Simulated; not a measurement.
## LaSi2Ru3 under changes of volume

One of the cells (16.952 Å³/atom); the others are scaled copies at fixed shape and fractional positions:

```
La Ru Si
1.0
     5.79927    0.00000    0.00000
    -2.89963    5.02231    0.00000
     0.00000    0.00000    3.49226
La Ru Si
1 3 2
Direct
  0.00000 0.00000 0.00000
  0.50000 0.00000 0.50000
  0.50000 0.50000 0.50000
  0.00000 0.50000 0.50000
  0.66667 0.33333 0.00000
  0.33333 0.66667 0.00000
```

The cell comes from a database or a generator and needn't be the stable form of this composition.

```yaml
Program: an electronic-structure code
Functional: PBE
Potentials_or_basis: built-in PAW
Cutoff: "420 eV (not typed: the program's choice for these potentials)"
k_mesh: 6 × 6 × 8
Occupations: fermi-dirac, width 0.05 eV
Spin: no spin polarisation
```

```csv
volume (Å³/atom),energy over the lowest point (meV/atom),pressure (GPa)
15.935,32.28,11.4
16.274,12.96,7.0
16.613,2.51,3.1
16.952,0.00,-0.5
17.291,?,?
17.631,15.62,-6.5
17.970,32.36,-9.1
```

Question: What does the run at 17.291 Å³/atom give?

Answer: Energy over the lowest point 4.62 meV/atom; pressure -3.7 GPa.

Worked out: A Birch-Murnaghan fit of order 3 (a polynomial in V^(-2/3)) to the other rows has its minimum at 16.90 Å³/atom with B0 = V·E''(V) = 171 GPa and B' = 4.4 at fixed shape and positions, which overstates the stiffness. It gives 4.60 meV/atom at 17.291 Å³/atom, against the run's 4.62, and -dE/dV = -3.7 GPa, against -3.7.

Energies are extrapolated to zero smearing.

Cost: 7 timed runs behind this (PBE single point; inputs of 6 atoms) took 3.9 to 6 s of wall time each (median 4.4 s), on 2 threads of Arm Neoverse V1. Launch command: `dft run input.yaml --threads 2 --pin off --max-ram 5120MiB --backend cpu --events-out ev --progress --plain --runs-dir out`. The hosts were shared, so the times are rough. The program was a development build.
